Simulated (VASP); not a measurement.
CeH2:

```
CELL_PARAMETERS angstrom
0.00000 2.79500 2.79500
2.79500 0.00000 2.79500
2.79500 2.79500 0.00000
ATOMIC_POSITIONS crystal
Ce 0.00000 0.00000 0.00000
H 0.75000 0.75000 0.75000
H 0.25000 0.25000 0.25000
```

```yaml
Program: VASP 6.6.1
Task: single point
Functional: PBE
Potentials_or_basis: VASP PAW PBE potentials, release 64 (Ce, H)
Cutoff: 520 eV
k_mesh: 8 × 8 × 8
Occupations: fermi-dirac, width 0.05 eV
Spin: collinear spin, ferromagnetic start
Starting_moments: "[1.0, 0.0, 0.0] μB"
```

On this cell: pressure -3.6 GPa; largest force zero by symmetry; net moment 0.97 μB per cell; site moments Ce +0.85; H -0.01 μB; band gap on the k mesh none (metal or under the smearing width).

The same run follows on a disturbed copy (atoms moved at random, drawn with an rms of 0.05 Å):

```xyz
3
Lattice="0.0000 2.7950 2.7950 2.7950 0.0000 2.7950 2.7950 2.7950 0.0000" Properties=species:S:1:pos:R:3 pbc="T T T"
Ce    0.0005    0.0030    0.0320
H     4.1955    4.1908    4.2137
H     1.4514    1.4411    1.4127
```

Task: What changes?

Result: The energy (extrapolated to zero smearing) moves by +2.3 meV/atom; pressure -3.6 GPa; largest force 0.197 eV/Å; net moment 0.97 μB per cell; site moments Ce +0.85; H -0.01 μB; band gap on the k mesh none (metal or under the smearing width).

Forces in eV/Å, atoms in the order of the input:
```
Ce   0.132  0.088 -0.077
H    0.015  0.030  0.021
H   -0.147 -0.118  0.056
```

Stress tensor (GPa, compression positive):
```
-3.59  0.11 -0.46
 0.11 -3.58 -0.50
-0.46 -0.50 -3.57
```

Caveats: the magnetic or orbital state may not be the lowest; spin-orbit coupling is left out, which moves the levels of the heavy elements; without U or exact exchange the f levels are misplaced, which can close gaps and shift moments and volumes.

Of two timed runs behind this (PBE single point; inputs of 3 atoms), the shorter took 2.4 min of wall time and the longer 23 min, on one MPI rank of AMD EPYC 7R43 (Zen 3) or Intel Xeon Platinum 8375C (Ice Lake). Launch command: `mpirun -np 1 vasp_std > vasp.out`. The hosts were shared with other jobs, which can slow a run.
